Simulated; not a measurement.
**Li2Se: the effect of functional**

Crystal: Li2Se.

```
CELL_PARAMETERS angstrom
0.00000 3.00250 3.00250
3.00250 0.00000 3.00250
3.00250 3.00250 0.00000
ATOMIC_POSITIONS crystal
Se 0.00000 0.00000 0.00000
Li 0.75000 0.75000 0.75000
Li 0.25000 0.25000 0.25000
```

Alike in all runs:

- Program: an electronic-structure code
- Task: band structure
- Potentials or basis: all-electron LAPW, scalar-relativistic
- Basis error allowed: 0.002 eV/atom
- k mesh: 8 × 8 × 8
- Occupations: fermi-dirac, width 0.05 eV
- Spin: no spin polarisation

```csv
functional,cutoff,gap on the mesh (eV),pressure (GPa)
PBEsol,151 eV (chosen from the basis error),2.84,-1.0
LDA,151 eV (chosen from the basis error),?,?
r2SCAN,150 eV (chosen from the basis error),3.49,-0.3
```

Task: What does the run with functional LDA give?

Result: gap on the mesh 2.81 eV; pressure -2.6 GPa.

Time and hardware: 3 timed runs behind this (inputs of 3 atoms) needed 2.8 to 3.8 s of wall time each, on 2 threads of Intel Xeon Platinum 8375C (Ice Lake). The hosts were shared with other jobs. The program was a development build.
